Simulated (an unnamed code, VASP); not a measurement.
GeSe: VASP beside the unnamed code

```xyz
2
Lattice="0.0000 2.8202 2.8202 2.8202 0.0000 2.8202 2.8202 2.8202 0.0000" Properties=species:S:1:pos:R:3 pbc="T T T"
Ge    0.0000    0.0000    0.0000
Se    2.8202    2.8202    2.8202
```

Alike in both runs: task single point; functional PBE; dispersion D3(BJ); k mesh 12 × 12 × 12; occupations gaussian, width 0.01 eV; no spin polarisation.

```csv
,VASP,unnamed code
version,VASP 6.6.1,unnamed code
potentials or method,"VASP PAW PBE potentials, release 64 (Ge_d, Se)","scalar-relativistic, plane waves, PAW"
plane-wave cutoff (eV),520,420
valence electrons in the cell,20,30
```

|  | VASP | unnamed code | unnamed code less VASP |
| --- | --- | --- | --- |
| gap on the k mesh at the Fermi level (eV) | 0.10 | 0.09 | -0.002 |
| least direct gap on the mesh (eV) | 0.10 | 0.09 | -0.002 |
| pressure (GPa) | -1.7 | -1.7 | +0.09 |

The two sets of potentials don't hold the same shells in valence.

A k mesh can miss the band edges.

Cost of the runs:

|  | VASP | unnamed code |
| --- | --- | --- |
| wall time | not given | 6.2 s |
| run on | 1 core | 1 thread |
| processor | Intel Xeon Platinum 8559C (Emerald Rapids) | Arm Neoverse N1 |
| launch command | `mpirun -np 1 vasp_std > vasp.out` | `dft run input.yaml --threads 1 --pin off --max-ram 2560MiB --backend cpu --events-out ev --progress --plain --runs-dir out` |

Each run was timed once on a shared host, so it is rough. A time includes anything else that the run computed. The unnamed code was a development build. These times show the scale of the cost.
